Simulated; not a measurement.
SnS2 (Berndtite-2T), 3 atoms in the cell. The typed cell holds 3 atoms: a = 3.639 Å, b = 3.639 Å, c = 5.868 Å, α = 90.00°, β = 90.00°, γ = 120.00°.  The cell isn't the ideal one: atoms moved at random, drawn with an rms of 0.15 Å.

- Program: an electronic-structure code
- Task: projected density of states
- Functional: PBE
- Dispersion: D4
- Potentials or basis: built-in PAW
- Cutoff: 420 eV (not typed: the program's choice for these potentials)
- k mesh: 8 × 8 × 5
- Occupations: methfessel-paxton, width 0.01 eV
- Spin: non-collinear spin, ferromagnetic start, spin-orbit coupling
- Starting moments: [[0.5, 0.0, 0.0], [0.0, 0.0, 0.0], [0.0, 0.0, 0.0]] μB

Potentials or basis: built-in PAW.

Launch:

```sh
$ dft run input.yaml --threads 2 --pin off --max-ram 5120MiB --backend cpu --events-out ev --progress --plain --runs-dir out
```

Hardware: 2 threads of Intel(R) Xeon(R) Platinum 8375C CPU @ 2.90GHz (Ice Lake) (shared host).

Question: How long does it take, and how much memory?

Answer: Run time: 4.9 min on 2 threads of Intel(R) Xeon(R) Platinum 8375C CPU @ 2.90GHz (Ice Lake), on a shared host, peak memory 2.6 GiB. Counts: scf iterations 13, plane waves 1315, k points 320, bands 33.
